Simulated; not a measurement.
**SnAu (Yuanjiangite): single point with PBE**

SnAu (Yuanjiangite):

```
Au Sn
1.0
     4.31400    0.00000    0.00000
    -2.15700    3.73603    0.00000
     0.00000    0.00000    5.51200
Au Sn
2 2
Cartesian
  0.0000 0.0000 2.7560
  0.0000 0.0000 0.0000
  2.1570 1.2453 4.1340
  0.0000 2.4907 1.3780
```

```yaml
Program: an electronic-structure code
Task: single point
Functional: PBE
Potentials_or_basis: built-in PAW
Cutoff: "420 eV (not typed: the program's choice for these potentials)"
k_mesh: 7 × 7 × 5
Occupations: gaussian, width 0.017 eV
Spin: no spin polarisation
```

| Item | Value |
| --- | --- |
| Pressure | 6.6 GPa |
| Band gap on the k mesh | none (metal or under the smearing width) |

Stress tensor (GPa, compression positive):
```
5.90 0.00 0.00
0.00 5.90 0.00
0.00 0.00 7.95
```

Levels at points of the mesh, in eV from the Fermi level:
| k point | band 31 | band 32 | band 33 | band 34 | band 35 | band 36 |
| --- | --- | --- | --- | --- | --- | --- |
| (0.00, 0.00, 0.00) | -0.77 | 0.97 | 0.97 | 3.00 | 3.20 | 3.46 |

Run time: 2.2 s on 2 threads of Intel(R) Xeon(R) Platinum 8259CL CPU @ 2.50GHz (Skylake/Cascade Lake), on a shared host, peak memory 0.46 GiB.

Spin-orbit coupling is left out, which matters for the levels of Au.
